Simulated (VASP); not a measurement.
A run of VASP 6.6.1 is set up as follows.

The input INCAR:

```
SYSTEM = MoW
PREC = Accurate ; ENCUT = 600
EDIFF = 1E-6 ; ISMEAR = 0
SIGMA = 0.1 ; LREAL = .False.
LASPH = .True. ; NELM = 100
ALGO = Fast ; ISIF = 3
LWAVE = .False. ; LCHARG = .False.
GGA = PS ; IBRION = 2
NSW = 100 ; EDIFFG = -0.005
```

KPOINTS

```
regular mesh
0
Gamma
  16 16 10
  0 0 0
```

File POSCAR:

```
MoW
1.0
    1.5792827000     -2.2342993900      0.0000000000
    1.5792827000      2.2342993900      0.0000000000
    0.0000000000      0.0000000000      4.4865940400
Mo W
1 1
Direct
    0.0000000000      0.0000000000      0.0000000000
    0.5000000000      0.5000000000      0.5000000000
```

Potentials or basis: VASP PAW PBE potentials, release 64 (Mo_sv, W_sv).

Command:

```sh
$ cat potpaw_PBE.64/Mo_sv/POTCAR potpaw_PBE.64/W_sv/POTCAR > POTCAR
$ mpirun -np 1 vasp_std > vasp.out
```

Problem. What does it give for the band gap on the k mesh?

Solution. None (metal or under the smearing width).

Problem. What does it give for the relaxed volume?

Solution. 15.55 Å³/atom.

Problem. Estimate the relaxed cell.

Solution. a = 2.723 Å, b = 2.723 Å, c = 4.448 Å, α = 90.00°, β = 90.00°, γ = 109.46°.

Problem. Estimate the space group after relaxing (to 0.05 Å).

Solution. Cmmm (No. 65).

Step by step:
| step | energy change (eV) | largest force (eV/Å) | pressure (GPa) | volume (Å³) |
| --- | --- | --- | --- | --- |
| 1 | 0.0000 | 0.0000 | -5.30 | 31.66 |
| 2 | 0.0952 | 0.0000 | 20.03 | 29.32 |
| 3 | -0.0098 | 0.0000 | -0.08 | 31.10 |
| 4 | -0.0098 | 0.0000 | -0.03 | 31.09 |
| 5 | -0.0098 | 0.0000 | 0.21 | 31.07 |
| 6 | -0.0099 | 0.0000 | 0.17 | 31.08 |
| 7 | -0.0099 | 0.0000 | 0.17 | 31.07 |
| 8 | -0.0099 | 0.0000 | -0.41 | 31.14 |
| 9 | -0.0100 | 0.0000 | 0.04 | 31.09 |
| 10 | -0.0100 | 0.0000 | 0.02 | 31.10 |
| 11 | -0.0100 | 0.0000 | -0.07 | 31.10 |
| 12 | -0.0100 | 0.0000 | -0.12 | 31.10 |
| 13 | -0.0100 | 0.0000 | -0.11 | 31.10 |
| 14 | -0.0099 | 0.0000 | 0.32 | 31.06 |
| 15 | -0.0100 | 0.0000 | 0.13 | 31.09 |
| 16 | -0.0100 | 0.0000 | 0.05 | 31.09 |
| 17 | -0.0100 | 0.0000 | 0.04 | 31.09 |
| 18 | -0.0100 | 0.0000 | 0.03 | 31.10 |
| 19 | -0.0100 | 0.0000 | 0.00 | 31.10 |

Caveat: the PAW data sets were made with another functional, which shifts forces and pressure a little. Spin-orbit coupling is left out, which matters for the levels of W.

Time and hardware: the PBEsol cell relaxation behind this (2 atoms in its input) took 14 min on one MPI rank of Intel Xeon 6975P-C (Granite Rapids). The host was shared with other jobs, which can slow a run.
